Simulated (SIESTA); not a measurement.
## MoPt3 under changes of volume

One of the cells (15.922 Å³/atom); the others are scaled copies at fixed shape and fractional positions:

```
CELL_PARAMETERS angstrom
2.81137 0.00000 0.00000
0.00000 4.59491 0.00000
0.00000 0.00000 4.93024
ATOMIC_POSITIONS crystal
Pt 0.00000 0.50000 0.84710
Pt 0.50000 0.00000 0.65647
Pt 0.50000 0.50000 0.33798
Mo 0.00000 0.00000 0.15846
```

The cell comes from a database or a generator and needn't be the stable form of this composition.

- Program: SIESTA 5.4.2
- Functional: PBEsol
- Potentials or basis: PseudoDojo 0.4 standard (PBEsol files)
- Basis: DZP (energy shift 0.003 Ry; two zetas on semicore shells)
- Grid cutoff: 800 Ry
- Energy shift: 0.003 Ry
- k mesh: 9 × 6 × 6
- Occupations: fermi-dirac, width 0.05 eV
- Spin: no spin polarisation

```tsv
volume (Å³/atom)	energy over the lowest point (meV/atom)	pressure (GPa)	largest force (eV/Å)
14.673	13.12	10.4	0.361
14.986	0.00	3.3	0.297
15.298	0.05	-3.1	0.231
15.922	?	?	?
16.234	63.85	-17.6	0.111
16.547	102.10	-21.4	0.081
```

**Question.** What does the run at 15.922 Å³/atom give?

**Answer.** Energy over the lowest point 33.32 meV/atom; pressure -13.4 GPa; largest force 0.149 eV/Å.

Worked out: A Birch-Murnaghan fit of order 3 (a polynomial in V^(-2/3)) to the other rows has its minimum at 15.14 Å³/atom with B0 = V·E''(V) = 307 GPa and B' = 5.5 at fixed shape and positions, which overstates the stiffness. It gives 33.37 meV/atom at 15.922 Å³/atom, against the run's 33.32, and -dE/dV = -13.5 GPa, against -13.4.

Energies are extrapolated to zero smearing.

Caveats: short orbitals over semicore shells can move pressures by several GPa; the basis of atomic orbitals isn't converged, which shifts pressures, moduli and gaps.

Time and hardware: 6 timed runs behind this (PBEsol single point; inputs of 4 atoms) took 2.4 to 3.3 min of wall time each (median 2.7 min), on one thread of Intel Xeon Platinum 8375C (Ice Lake). Launch command of the longest: `siesta MoPt3.fdf > MoPt3.out 2>&1`. The hosts were shared with other jobs.
